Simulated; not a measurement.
Choice of functional: TiRu

```yaml
crystal:
  lattice:
    - [3.06700, 0.00000, 0.00000]
    - [0.00000, 3.06700, 0.00000]
    - [0.00000, 0.00000, 3.06700]
  atoms:
    - { symbol: Ti, position: [0.50000, 0.50000, 0.50000] }
    - { symbol: Ru, position: [0.00000, 0.00000, 0.00000] }
```

Atoms are numbered in the order listed.

The cell is COD entry 1527977, as deposited and not checked against the literature; nothing was relaxed.

One fixed cell is solved with several functionals by LAPW (all electrons), scalar-relativistically. A positive pressure means that the functional wants a larger cell.

Sampling and basis: a Γ-centred 12×12×12 k mesh, Fermi–Dirac smearing of 0.05 eV, basis error target 0.5 meV/atom, no spin polarisation.

Q: Order the settings by the pressure that they give at this fixed cell, lowest first.
A. PBEsol
B. r²SCAN
C. LDA
D. PBE

A: C (-10.12 GPa), A (-4.62 GPa), B (-0.13 GPa), D (3.09 GPa).

| setting | P (GPa) | lowest level at Γ above −25 eV, from the valence-band top or, without a gap, the Fermi level (eV) |
| --- | --- | --- |
| PBE | 3.09 | -7.23 |
| LDA | -10.12 | -7.23 |
| PBEsol | -4.62 | -7.26 |
| r²SCAN | -0.13 | -7.65 |

Run times: 4 timed runs behind this (inputs of 2 atoms) needed 32 to 43 s of wall time each, on one thread of Arm Neoverse V1. Launch command: `dft run input.yaml --threads 1 --pin off --max-ram 2048MiB --backend cpu --events-out ev --progress --plain --runs-dir out`. The hosts were shared, so the times are rough. The program was a development build.
